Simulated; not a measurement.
Input and command of a calculation (plane waves; scalar-relativistic PAW potentials unless the input names others):

```yaml
crystal:
  lattice:
    - [3.6019604714, 0.0, 0.0]
    - [-1.8009802357, 3.1193892717, 0.0]
    - [0.0, 0.0, 12.6909709991]
  atoms:
    - { symbol: In, position: [0.0, 0.0, 0.5] }
    - { symbol: In, position: [0.0, 0.0, 0.0] }
    - { symbol: Cu, position: [0.3333333333, 0.6666666667, 0.25] }
    - { symbol: Cu, position: [0.6666666667, 0.3333333333, 0.75] }
    - { symbol: O, position: [0.3333333333, 0.6666666667, 0.3923182962] }
    - { symbol: O, position: [0.6666666667, 0.3333333333, 0.8923182962] }
    - { symbol: O, position: [0.3333333333, 0.6666666667, 0.1076817038] }
    - { symbol: O, position: [0.6666666667, 0.3333333333, 0.6076817038] }
basis:
  ecutwfc: 420
  ecutrho_ratio: 0
kpoints:
  mp_grid: { grid: [12, 12, 4] }
hamiltonian:
  xc: pbe
scf:
  occupations: { method: gaussian, width: 0.1 }
  max_iter: 60
output:
  forces: true
  eigenvalues: true
  stress: true
```

```bash
dft run input.yaml --threads 1 --pin off --max-ram 2560MiB --backend cpu --events-out ev --progress --plain --runs-dir out
```

Task: What will the program do with this input?

Result: The program refuses it, because of a density cutoff too low for products of the waves, which reach up to 4 times the waves' cutoff (basis.ecutrho_ratio: not typed → 0). Without that key it is accepted.

Abridged log:
```
Error: invalid value for `basis.ecutrho_ratio`: must be in [1, 1024]; got 0
```